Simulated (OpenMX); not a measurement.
# Ga in OpenMX: the effect of biaxial strain

The system is Ga.

```
CELL_PARAMETERS angstrom
2.66729 0.00000 0.00000
0.00000 3.15034 0.00000
-1.28969 0.00000 3.99027
ATOMIC_POSITIONS crystal
Ga 0.13460 0.75000 0.77017
Ga 0.86540 0.25000 0.22983
```

This isn't the form of Ga at room conditions, which is orthorhombic.

Alike in all runs:

| Quantity | Value |
| --- | --- |
| Program | OpenMX 3.8.5 |
| Task | single point |
| Functional | PBE |
| Potentials or basis | OpenMX 2013 PBE set, Ga7.0-s3p2d2, grid cutoff 500 Ry |
| k mesh | 7 × 7 × 5 |
| Occupations | fermi-dirac, width 0.05 eV |
| Spin | no spin polarisation |

```tsv
biaxial strain	pressure (GPa)	largest force (eV/Å)
-4 %	11.6	0.38
-2 %	8.0	0.26
0 %	4.9	0.17
2 %	2.4	0.08
4 %	?	?
```

What does the run with biaxial strain 4 % give?

Pressure 0.3 GPa; largest force 0.08 eV/Å.

Worked out: A parabola through the other rows of the pressure, of slope -0.848 GPa per % there, extrapolates to 0.4 GPa, against the run's 0.3. A parabola through the other rows of the largest force, of slope -0.0308 eV/Å per % there, extrapolates to 0.01 eV/Å, against the run's 0.08.

Caveats: the basis of atomic orbitals isn't converged, which shifts pressures, moduli and gaps.

Timing: 5 timed runs behind this (PBE single point; inputs of 2 atoms) needed 2.5 to 3 min of wall time each (median 2.9 min), on one thread of Intel Xeon Platinum 8375C (Ice Lake). Launch command: `openmx Ga.dat -nt 1 > Ga.std`. The hosts were shared, so the times are rough.
